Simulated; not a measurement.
# YSe: all-electron results

```yaml
crystal:
  lattice:
    - [0.00000, 2.87500, 2.87500]
    - [2.87500, 0.00000, 2.87500]
    - [2.87500, 2.87500, 0.00000]
  atoms:
    - { symbol: Y, position: [0.00000, 0.00000, 0.00000] }
    - { symbol: Se, position: [0.50000, 0.50000, 0.50000] }
```

Atom numbers follow the list: Y1, Se2.

Conventional cell: a = 5.750 Å, b = 5.750 Å, c = 5.750 Å, α = 90.00°, β = 90.00°, γ = 90.00°. Around Y (atom 1) lie 6 Se at 2.88 Å. Around Se (atom 2) lie 6 Y at 2.88 Å.

The cell is COD entry 1527462, as deposited and not checked against the literature; nothing was relaxed.

Spin polarisation is left out, and whether a magnetic state lies lower isn't shown here.

All numbers are computed: DFT, PBE, all-electron LAPW, scalar-relativistic; DFT, PBE, PAW with the program's default frozen-core files, scalar-relativistic.

For LAPW: a Γ-centred 7×7×7 k mesh, Fermi–Dirac smearing of 0.03 eV, basis error target 0.25 meV/atom, no spin polarisation. PAW takes a cutoff of 420 eV at this cell. The runs share mesh, smearing and spin set-up. Values come from LAPW unless marked.

| Item | Value |
| --- | --- |
| Bader charges (from the PAW run) | Y1 +1.59, Se2 -1.59 e |
| Pressure at this cell | 0.89 GPa |
| Density of states at the Fermi level (0.2 eV bin) | 1.25 states/eV per cell |
| Volume per atom | 23.76 Å³ |

**Question.** Give the computed value. Löwdin charges (with 0.07 e of the cell spilling out of the atomic basis, so their sizes and signs hang on that basis).

**Answer.** Y1 0.31, Se2 -0.24 e.

**Question.** Band gap: what does the calculation give?

**Answer.** none: with an odd electron count and no spin polarisation the bands can't all be full, a metal in this set-up (spin order or a larger cell could open a gap).

Of two timed runs behind this (inputs of 2 atoms), the shorter took 13 s of wall time and the longer 14 s, on one thread (processor not recorded). The program was a development build.
